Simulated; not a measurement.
SnH8N2Cl6: Quadrupolar parameters

The cell is a Materials Project structure (computed, not necessarily an observed phase).

Space group Fm-3m (No. 225); a = 9.9890 Å.

| site | Wyckoff | site symmetry | x | y | z |
| --- | --- | --- | --- | --- | --- |
| Sn | 4a | m-3m | 0.0000 | 0.0000 | 0.0000 |
| H | 32f | .3m | 0.1907 | 0.3093 | 0.1907 |
| N | 8c | -43m | 0.2500 | 0.2500 | 0.2500 |
| Cl | 24e | 4m.m | 0.5000 | 0.2449 | 0.5000 |

One atom of each set is listed; the run and its k-mesh use a cell of 17 atoms with edges of 7.06, 7.06, 7.06 Å.

Level of theory: DFT, PBE, plane waves and PAW, scalar-relativistic, 420 eV cutoff, Γ-centred 5×5×5 k-points, Fermi–Dirac smearing 0.02 eV.

V_zz is the principal component of the electric field gradient with the largest magnitude, η = (V_xx − V_yy)/V_zz and C_Q = eQV_zz/h.

²H: I = 1, Q = 2.858 mb; ¹⁴N: I = 1, Q = 20.44 mb; Cl-37: I = 3/2, Q = -63.93 mb. Q values from Pyykkö, Mol. Phys. 116, 1328 (2018).

Question: What field gradients does the calculation give at each kind of site?

Answer: 

```json
{"site": "Sn", "atoms": "1", "first shell": "6 Cl at 2.45 Å", "V_zz (10²¹ V/m²)": "0.00", "η": "–", "C_Q (MHz)": "–"}
{"site": "H", "atoms": "8", "first shell": "1 N at 1.03 Å", "V_zz (10²¹ V/m²)": "3.18", "η": "0.00", "C_Q (MHz)": "0.219"}
{"site": "N", "atoms": "2", "first shell": "4 H at 1.03 Å", "V_zz (10²¹ V/m²)": "0.00", "η": "–", "C_Q (MHz)": "0"}
{"site": "Cl", "atoms": "6", "first shell": "1 Sn at 2.45 Å", "V_zz (10²¹ V/m²)": "16.66", "η": "0.00", "C_Q (MHz)": "-25.8"}
```

An axis of threefold or higher order runs through H and Cl, so V_zz lies along it and η is zero. Sn and N sit on a cubic site, where every gradient vanishes.

Sn has no stable isotope with a ground-state quadrupole moment in the table, so no C_Q is given.

The largest force is 0.3 eV/Å, so the atoms aren't at the calculated equilibrium and relaxing them would move these values. Without spin–orbit coupling (the program notes it for Sn) the gradients can shift by some per cent, and by up to a factor of two, as the program warns. The lattice is static: at room temperature ammonium may turn and average the couplings of its hydrogen.

Time and hardware: the run behind this (17 atoms in its input) needed 15 s on one thread of Arm Neoverse V1. Command: `dft run input.yaml --threads 1 --pin off --max-ram 2560MiB --backend cpu --events-out ev --progress --plain --runs-dir out`. The host was shared, and the program was a development build.
